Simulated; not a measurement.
The calculation used an electronic-structure code, DFT PBE, scalar-relativistic, plane waves, PAW. All cells share a 420 eV cutoff and Γ-centred k meshes spaced at most about 0.3 Å⁻¹ (about 0.25 or finer for metals, 2π included). No spin polarisation.

Temperature and zero-point effects are left out.

Two relaxed structures of Be2Re:

A.

```cif
data_structure
_symmetry_space_group_name_H-M 'P6/mmm'
_symmetry_Int_Tables_number 191
_cell_length_a 3.7112
_cell_length_b 3.7112
_cell_length_c 2.6063
_cell_angle_alpha 90.000
_cell_angle_beta 90.000
_cell_angle_gamma 120.000
_cell_volume 31.09
loop_
_atom_site_label
_atom_site_type_symbol
_atom_site_symmetry_multiplicity
_atom_site_Wyckoff_symbol
_atom_site_fract_x
_atom_site_fract_y
_atom_site_fract_z
_atom_site_occupancy
Be1 Be 2 d 0.33333 0.66667 0.50000 1
Re1 Re 1 a 0.00000 0.00000 0.00000 1
```

B.

```cif
data_structure
_symmetry_space_group_name_H-M 'P6_3/mmc'
_symmetry_Int_Tables_number 194
_cell_length_a 4.3737
_cell_length_b 4.3737
_cell_length_c 7.1351
_cell_angle_alpha 90.000
_cell_angle_beta 90.000
_cell_angle_gamma 120.000
_cell_volume 118.20
loop_
_atom_site_label
_atom_site_type_symbol
_atom_site_symmetry_multiplicity
_atom_site_Wyckoff_symbol
_atom_site_fract_x
_atom_site_fract_y
_atom_site_fract_z
_atom_site_occupancy
Be1 Be 2 a 0.00000 0.00000 0.00000 1
Be2 Be 6 h 0.83108 0.66216 0.25000 1
Re1 Re 4 f 0.33333 0.66667 0.06204 1
```

**Question.** Which is lower in energy, and by how much?

**Answer.** B is lower, by 296 meV/atom. A has space group P6/mmm (No. 191), 10.4 Å³/atom and no gap on its mesh; B has the hexagonal Laves (C14) type, space group P6_3/mmc (No. 194), 9.9 Å³/atom and no gap. Counting all near atoms (those within 1.25 times the shortest distance at each site; a plus sign parts nearer from farther groups), A has Be 3+8, Re 14 and B has Be 6+6, Re 16. The denser one is the lower, and pressure would at first widen the difference. Origin: A, invented; B, reached from a Materials Project cell.

Spin–orbit coupling, which can matter for Re, is left out. Cells relaxed within their symmetry can be saddle points.
